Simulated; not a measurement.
The system is GdCo2Ge2.

```xyz
5
Lattice="-1.9752 1.9752 5.0460 1.9752 -1.9752 5.0460 1.9752 1.9752 -5.0460" Properties=species:S:1:pos:R:3 pbc="T T T"
Gd    0.0000    0.0000    0.0000
Ge    0.0000    0.0000    6.3574
Ge    0.0000    0.0000    3.7346
Co    0.0000    1.9752    2.5230
Co    1.9752    0.0000    2.5230
```

The cell is a database's computed one.

* Program: an electronic-structure code
* Task: relaxation of cell and atoms
* Functional: PBEsol
* Potentials or basis: built-in PAW
* Cutoff: 420 eV (not typed: the program's choice for these potentials)
* k mesh: 9 × 9 × 9
* Occupations: fermi-dirac, width 0.05 eV
* Spin: collinear spin, ferromagnetic start
* Starting moments: [7.0, 0.0, 0.0, 2.0, 2.0] μB

At the start: volume 15.75 Å³/atom.

**Question.** Where does the relaxation end?

**Answer.** It ends after 6 steps and the volume is 15.42 Å³/atom (-2.1 %); space group I4/mmm (No. 139, to 0.05 Å); moment 7.08 μB per cell.

Step by step:
```csv
step,energy change (eV),largest force (eV/Å),volume (Å³)
1,0.0000,0.0870,78.74
2,-0.0151,0.0812,76.90
3,-0.0157,0.0221,77.16
4,-0.0157,0.0073,77.14
5,-0.0157,0.0024,77.12
6,-0.0150,0.0026,77.12
```

Final structure:
```xyz
5
Lattice="-1.9586 1.9586 5.0260 1.9586 -1.9586 5.0260 1.9586 1.9586 -5.0260" Properties=species:S:1:pos:R:3 pbc="T T T"
Gd    0.0000    0.0000    0.0000
Ge    0.0000    0.0000    6.3177
Ge    0.0000    0.0000    3.7342
Co    0.0000    1.9586    2.5130
Co    1.9586    0.0000    2.5130
```

Caveat: the plane-wave basis is chosen anew once the cell has moved, so the energies of steps on either side of that aren't comparable; without U or exact exchange the f levels are misplaced, which can close gaps and shift moments and volumes; the PAW data sets come from PBE, with cores solved anew for the run's functional, which leaves a small shift of forces and pressure.

Time and hardware: a run of the PBEsol cell relaxation behind this (5 atoms in its input) took 3.4 min of wall time on one thread of Intel Xeon at 2.3 GHz, with a peak memory of 0.79 GiB. Launch command: `dft run input.yaml --threads 1 --pin off --max-ram 3584MiB --backend cpu --events-out ev --progress --plain --runs-dir out`. The host was shared, so the time is rough. The program was a development build.
